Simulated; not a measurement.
# GaN: other elements on the same sites, part 2 of 2

The structure type of GaN is kept and its elements are changed: N → As. Wanted are volume, gap and formation energy of each.

DFT r2SCAN, scalar-relativistic, plane waves, PAW.

### 5 Full relaxation (GaAs)

input.yaml reads:

```yaml
crystal:
  lattice:
    - [3.9930234123, 0.0, 0.0]
    - [-1.9965117061, 3.4580597129, 0.0]
    - [0.0, 0.0, 6.5866673237]
  atoms:
    - { symbol: Ga, position: [0.6666666667, 0.3333333333, 0.5005357228] }
    - { symbol: Ga, position: [0.3333333333, 0.6666666667, 1.0005357228] }
    - { symbol: As, position: [0.6666666667, 0.3333333333, 0.8744642772] }
    - { symbol: As, position: [0.3333333333, 0.6666666667, 0.3744642772] }
basis:
  ecutwfc: 500
kpoints:
  mp_grid: { grid: [12, 12, 4] }
hamiltonian:
  xc: r2scan
scf:
  occupations: { method: gaussian, width: 0.02 }
output:
  forces: true
  stress: true
  eigenvalues: true
relax:
  adjacent_minimum: "off"
  f_tol: 0.01
  max_steps: 60
  cell: { stress_tol: 0.1 }
```

Launch:

```
> dft run input.yaml --threads 1 --pin off --max-ram 2560MiB --backend cpu --events-out ev --progress --plain --runs-dir out
```

The log of the run, shortened:

```text
Warning: RAYON_NUM_THREADS=1 ignored (pool sized by the plan → 1); use --threads N
[...]
Pseudopotentials: kind: paw
Pseudopotential: Ga, paw, valence charge 13, recommended cutoff 500 eV (meta_gga), Ga.paw
Pseudopotential: As, paw, valence charge 15, recommended cutoff 500 eV (meta_gga), As.paw
Functional definition: r2SCAN
[...]
Crystal: 4 atoms, lattice volume = 90.949 Å³
Basis set: ecut = 500 eV, 2311 PW (Γ), exchange–correlation on 120×120×200 points (64 copies of the dense FFT grid, shifted against one another)
Bands: 34, of which v1, the nominal top of the filled ones, is band 28 counted from 1 (27 counted from 0)
Symmetry: 12 space group operations
Space group: P63mc (ITA 186), of the structure as read, at distance tolerance 4.5e-5 Å
k-points: 57 of 576 (time reversal used)
[...]
--- Stress (GPa, compression-positive) ---
        0.048290      -0.000000       0.000000
       -0.000000       0.048290      -0.000000
        0.000000      -0.000000      -0.000916
  P = ⅓ Tr σ = 0.0319 GPa (0.319 kbar)
--- Band table (eV; the first three rows and the last of 57) ---
[...]
--- Relaxed structure (1 steps of the walk, 1 accepted, 1 SCFs on fresh bases) ---
  F+E_penalty+E_count = -17311.46893404 eV   max|allowed force component| = 6.582e-3 eV/Å   (the final SCF, on the basis selected at the relaxed cell)
  cell:  # Å, volume = 90.9494 Å³
    - [3.9930234122666146, -2.886748335793806e-11, 0.0]
    - [-1.9965117061083073, 3.458059712943346, 0.0]
    - [0.0, 0.0, 6.5866673237]
  atoms:
    - { symbol: Ga, position: [0.6666666666666666, 0.3333333333333333, 0.5005357228000001] }
    - { symbol: Ga, position: [0.33333333333333337, 0.6666666666666667, 1.0005357228000002] }
    - { symbol: As, position: [0.6666666666666666, 0.3333333333333333, 0.8744642772000001] }
    - { symbol: As, position: [0.33333333333333337, 0.6666666666666667, 0.37446427720000003] }
```

Wall time 88 s (1 thread of Arm Neoverse V1, shared host); peak memory 0.58 GiB.

The steps of the relaxation:

```csv
step,E - E(step 1) (eV/cell),largest force component (eV/Å),pressure (GPa),volume (Å³)
1,0.0000,0.0066,0.03,90.95
2,0.0000,0.0066,0.03,90.95
```

Step 1 is the start. Step 2 repeats the geometry before it on a plane-wave basis chosen anew for that cell, so its energy need not be comparable with the rows above.

|  | before | after | change |
| --- | --- | --- | --- |
| a (Å) | 3.993 | 3.993 | 0.0 % |
| b (Å) | 3.993 | 3.993 | 0.0 % |
| c (Å) | 6.587 | 6.587 | 0.0 % |
| volume (Å³/atom) | 22.74 | 22.74 | 0.0 % |
| shortest distance (Å) | 2.450 | 2.450 | 0.0 % |
| space group (0.01 Å) | P6_3mc | P6_3mc | same |

Forces and stress were held to the start's 12 operations: a distortion of lower symmetry was not tested.

### 6 The gap over the whole zone (GaAs)

Edit input.yaml of step 5 so:

```diff
@@ -14,2 +14,3 @@
   mp_grid: { grid: [12, 12, 4] }
+  band_path: { path: [VBM, CBM], npoints: 2 }
 hamiltonian:
@@ -22,6 +23,7 @@
   eigenvalues: true
-relax:
-  adjacent_minimum: "off"
-  f_tol: 0.01
-  max_steps: 60
-  cell: { stress_tol: 0.1 }
+checkpoint:
+  read: start.run
+  write: ck
+  compress: false
+  write_wavefunctions: false
+  write_every: 100000
```

Launch:

```
> dft run input.yaml --threads 1 --pin off --max-ram 2560MiB --backend cpu --events-out ev --progress --plain --runs-dir out
```

The log of the run:

```text
Warning: RAYON_NUM_THREADS=1 ignored (pool sized by the plan → 1); use --threads N
Engine: dft, aarch64-unknown-linux-gnu
Pseudopotentials: kind: paw
Pseudopotential: Ga, paw, valence charge 13, recommended cutoff 500 eV (meta_gga), Ga.paw
Pseudopotential: As, paw, valence charge 15, recommended cutoff 500 eV (meta_gga), As.paw
Functional definition: r2SCAN
  parameter k0 = 0.174
  parameter k1 = 0.065
  parameter a1 = 4.9479
  exchange = r2scan_x(k0 = k0, k1 = k1, a1 = a1)
  correlation = r2scan_c
Crystal: 4 atoms, lattice volume = 90.949 Å³
Basis set: ecut = 500 eV, 2311 PW (Γ), exchange–correlation on 120×120×200 points (64 copies of the dense FFT grid, shifted against one another)
Bands: 34, of which v1, the nominal top of the filled ones, is band 28 counted from 1 (27 counted from 0)
Symmetry: 12 space group operations
Space group: P63mc (ITA 186), of the structure as read, at distance tolerance 4.5e-5 Å
k-points: 57 of 576 (time reversal used)
Non-local potential: Ga, projectors of the file, l = 0: 2, l = 1: 2, l = 2: 3, l = 3: 1
Non-local potential: As, projectors of the file, l = 0: 2, l = 1: 2, l = 2: 3, l = 3: 1
PAW form: soft (Blöchl's): semilocal exchange-correlation on the pseudo side does not see the compensation charge
PAW frozen core: Ga, regenerated for the run's functional (the file was generated under x = pbe(κ = 0.804, μ = 0.2195149727645171), c = pbe(β = 0.06672455060314922))
PAW frozen core: As, regenerated for the run's functional (the file was generated under x = pbe(κ = 0.804, μ = 0.2195149727645171), c = pbe(β = 0.06672455060314922))
PAW one-centre angular grid: Ga, 590 points (default); XC on 160 Gauss nodes
PAW one-centre angular grid: As, 590 points (default); XC on 160 Gauss nodes
Initial density: read from a saved state, or passed on in memory by an earlier SCF of this step, an earlier step, the calling program or the single point that the run made first
Initial wavefunctions: pseudopotential atomic-orbital guess
Functional: x = r2scan, c = r2scan; τ floored in thin density (d = 2e-4 eV/Å³)
iter 1 solved again at ethr=2.53e-7 eV; its pass at ethr=3.10e-3 eV (dr2=1.42e-4 eV) is discarded
SCF iter   1: F=—  HF=-17311.468934 eV  |F-HF|=—  |Δ(HF+E_count)|=         —  Δρ=2.00e-6  dr2=1.86e-9  dr2_τ=2.43e-11  ethr=2.53e-7  ⟨swp⟩=3.0  Hψ=11668  notcnv=0
eigensolver tolerance schedule: the retry pair's looser diagonalisation over-reported the residual by 76323.49 of it (diagonalisation noise at an unbounded share of the residual, at the tolerance the schedule requests for it); recorded, not acted on — ethr = c·dr2/N_el stays at c = 1.0e-1
preconditioner: auto → Resta (q_TF=auto, 2.516 Å⁻¹)  ε∞=3.3  [insulator: Δε(μ)=0.969 eV  Ē_g=15.316 eV  σ=0.020 eV  W_gap=1.00  n_scr=22 (ndim 8)  ℏωp=23.4 eV  f_vac=0.080  D(μ)=0.00/eV (n_scr^D=0)  ε∞_Penn≈3.3]
SCF iter   2: F=—  HF=-17311.468934 eV  |F-HF|=—  |Δ(HF+E_count)|=   4.10e-7  Δρ=1.23e-6  dr2=7.79e-10  dr2_τ=3.05e-11  ethr=3.31e-12  ⟨swp⟩=5.8  Hψ=7669  notcnv=0
SCF iter   3: F=-17311.468934 eV  HF=-17311.468934 eV  |F-HF|=3.38e-10  |Δ(HF+E_count)|=  8.04e-10  Δρ=4.94e-7  dr2=1.27e-10  dr2_τ=3.00e-12  ethr=1.39e-12  ⟨swp⟩=1.7  Hψ=4967  notcnv=0
SCF 1 converged in 3 iterations: F = -17311.468934 eV  dr2 = 1.27e-10
NSCF: frozen V_eff on 28 k-points
NSCF: frozen V_eff on 28 k-points
NSCF: frozen V_eff on 28 k-points
NSCF: frozen V_eff on 10 k-points
NSCF: frozen V_eff on 3 k-points
NSCF: frozen V_eff on 11 k-points
NSCF: frozen V_eff on 5 k-points
NSCF: frozen V_eff on 3 k-points
NSCF: frozen V_eff on 3 k-points
NSCF: frozen V_eff on 3 k-points
NSCF: frozen V_eff on 3 k-points
SCF converged after 3 iterations
Free energy (F): -17311.468934 eV
Harris-Foulkes:  -17311.468934 eV  (|F-HF|=3.38e-10)
Internal energy: -17311.468934 eV  (E = F + TS)
E sigma→0 (E₀):  -17311.468934 eV
Fermi energy:    8.433413 eV
--- Per-component energies (eV) ---
  E_band       = -666.450084
  E_kinetic    = 436.909351
  E_local      = -7871.862067  (includes V_loc(G=0)·N_el)
  E_nonlocal   = -485.689880
  E_hartree    = 3969.179543
  E_xc         = -273.070997
  E_vxc        = -287.613151  (∫ρ·V_xc dr)
  E_paw        = -7704.180907  (= ΣΔE_a)
  E_vpaw       = -411.564604  (= ΣTr[D̂ρ^β])
  E_aug_tail   = -0.000085  (compensation charges beyond the density's cutoff)
  E_vtau       = 15.012148  (kinetic-family band-sum trace: ∫τ·v_τ [+ j·A + Jᵃ·Aᵃ] dr)
  E_ewald      = -5378.532938
  E_core_change = -4.220955  (= ΣΔE_core)
  E_smearing   = -0.000000  (= −TS)
  E_closure    = -0.000000  (closes the sum)
  Σ components = -17311.468934   (vs F -17311.468934, Δ=0.00e0)
--- Forces (eV/Å), atoms counted from 1 ---
  atom   1  Ga    -0.00000000    -0.00000000     0.00658116
  atom   2  Ga     0.00000000     0.00000000     0.00658116
  atom   3  As    -0.00000000    -0.00000000    -0.00658200
  atom   4  As     0.00000000     0.00000000    -0.00658200
  max |Σ_I F_I| component: 1.67e-6 eV/Å
--- Stress (GPa, compression-positive) ---
        0.048291      -0.000000       0.000000
       -0.000000       0.048291      -0.000000
        0.000000      -0.000000      -0.000914
  P = ⅓ Tr σ = 0.0319 GPa (0.319 kbar)
--- Band table (eV; the first three rows and the last of 57) ---
  k-point 0: bands = ["-27.9293", "-27.9290", "-27.9265", "-27.9265", "-27.9260", "-27.9260", "-27.9151", "-27.9151", "-27.9144", "-27.9144", "-7.4623", "-7.3759", "-7.3726", "-7.3726", "-7.3586", "-7.3586", "-7.2952", "-7.2952", "-7.2828", "-7.2828", "-5.3196", "-3.5056", "1.0618", "6.6573", "6.6573", "7.7589", "7.9485", "7.9485", "8.9180", "9.0347", "11.7407", "11.7407", "12.1208", "13.7258"]
  k-point 1: bands = ["-27.9292", "-27.9290", "-27.9264", "-27.9264", "-27.9260", "-27.9260", "-27.9150", "-27.9150", "-27.9145", "-27.9145", "-7.4510", "-7.3902", "-7.3709", "-7.3709", "-7.3610", "-7.3610", "-7.2931", "-7.2931", "-7.2843", "-7.2843", "-5.1313", "-3.9033", "1.8324", "5.8632", "6.8086", "6.8086", "7.7062", "7.7062", "9.2341", "10.1222", "11.9835", "11.9835", "12.2995", "13.3267"]
  k-point 2: bands = ["-27.9291", "-27.9291", "-27.9262", "-27.9262", "-27.9262", "-27.9262", "-27.9148", "-27.9148", "-27.9148", "-27.9148", "-7.4220", "-7.4220", "-7.3663", "-7.3663", "-7.3663", "-7.3663", "-7.2884", "-7.2884", "-7.2884", "-7.2884", "-4.6055", "-4.6055", "3.6258", "3.6258", "7.2150", "7.2150", "7.2150", "7.2150", "9.7803", "9.7803", "12.5886", "12.5886", "12.5886", "12.5886"]
  k-point 56: bands = ["-27.9283", "-27.9283", "-27.9259", "-27.9259", "-27.9258", "-27.9258", "-27.9144", "-27.9144", "-27.9144", "-27.9144", "-7.4775", "-7.4775", "-7.3423", "-7.3423", "-7.3406", "-7.3406", "-7.2921", "-7.2921", "-7.2917", "-7.2917", "-2.8750", "-2.8750", "1.0565", "1.0565", "3.9901", "3.9901", "6.1283", "6.1283", "10.3571", "10.3571", "13.0285", "13.0285", "14.6389", "14.6389"]
```

It took 65 s on 1 thread of Arm Neoverse V1, shared host; peak memory 0.56 GiB.

start.run is the saved state of the run that this one goes on from.

Valence top (0.000, 0.000, 0.000), conduction bottom (0.000, 0.000, 0.000) in fractional k; the gap is 0.969 eV.

### 7 Comparison

```csv
swap,formula,volume (Å³/atom),a (Å),b (Å),c (Å),gap (eV),space group,ΔH_f (eV/atom)
none,GaN,11.37,3.183,3.183,5.184,2.35 d,P6_3mc (186),-0.654
"Ga → Al, N → P",AlP,20.56,3.866,3.866,6.351,2.30 i,P6_3mc (186),-0.740
N → As,GaAs,22.74,3.993,3.993,6.587,0.97 d,P6_3mc (186),-0.442
```

Lengths are those of the computed cell. Gaps are Kohn-Sham gaps over the whole zone (d direct, i indirect). Formation energies count from the elements' standard states in the same functional (gases as molecules), at zero temperature and without zero-point motion. Rows of earlier swaps come from the sessions before.

### 8 Results

This closing draws on all 2 parts.

```
     quantity                                           value
N → As (GaAs)  22.74 Å³/atom, gap 0.97 eV, ΔH_f -0.44 eV/atom
```

In words: The volume per atom runs from +80.8 % (AlP) to +100.0 % (GaAs) against the relaxed parent. All keep a gap; it moves most in GaAs, from 2.35 to 0.97 eV. AlP has the lowest formation energy in this structure (-0.74 eV/atom). A negative value alone does not show stability: other structures and competing compounds were not computed.
